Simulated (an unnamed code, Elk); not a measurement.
# Tc: Fourier components of the all-electron density

```yaml
crystal:
  lattice:
    - [2.74000, 0.00000, 0.00000]
    - [-1.37000, 2.37291, 0.00000]
    - [0.00000, 0.00000, 4.39800]
  atoms:
    - { symbol: Tc, position: [0.33333, 0.66667, 0.25000] }
    - { symbol: Tc, position: [0.66667, 0.33333, 0.75000] }
```

Atoms are numbered in the order listed.

The cell is COD entry 1541062, as deposited and not checked against the literature; nothing was relaxed.

Theory: DFT, PBE, all-electron APW+lo, Dirac cores, scalar-relativistic bands (Elk 11.2.3 with local patches).

The runs use a Γ-centred 14×14×8 k mesh, Fermi–Dirac smearing of 0.0272 eV, R·Kmax = 8 on the mean sphere radius, lmax = 10, no spin polarisation; the unnamed code's LAPW agrees with Elk's plain run of this crystal in finding no gap (where the two part, Elk's levels and gaps are left out).

|F| is in electrons for the cell listed above (2 atoms), for atoms at rest (no thermal factor, no anomalous dispersion); h k l refer to that cell's reciprocal vectors, one member of each set of equal d and |F|.

```
  h k l  count   d (Å)  sin θ/λ (1/Å)  F modulus (e)
  0 0 1      2  4.3980          0.114           0.00
  0 1 0      6  2.3729          0.211          33.28
  0 0 2      2  2.1990          0.227          64.78
  1 0 1     12  2.0883          0.239          55.03
 0 1 -2     12  1.6129          0.310          28.59
  0 0 3      2  1.4660          0.341              ?
 1 -2 0      6  1.3700          0.365          53.00
 2 -1 1     12  1.3080          0.382           0.00
  1 0 3     12  1.2472          0.401          43.74
 2 -2 0      6  1.1865          0.421              ?
2 -1 -2     12  1.1628          0.430          48.61
  2 0 1     12  1.1455          0.436              ?
```

**Question.** Fill in the row 2 -2 0.

**Answer.** |F| = 24.56 e.

**Question.** Fill in the row 2 0 1.

**Answer.** |F| = 41.77 e.

**Question.** Fill in the row 0 0 3.

**Answer.** |F| = 0.00 e.

**Question.** What is F(000)?

**Answer.** The number of electrons in the cell, 86.

Wall time of the runs with 2 atoms in the input: unnamed code, 47 s on one thread of Arm Neoverse V2. Some hosts were shared, and the unnamed code was a development build.
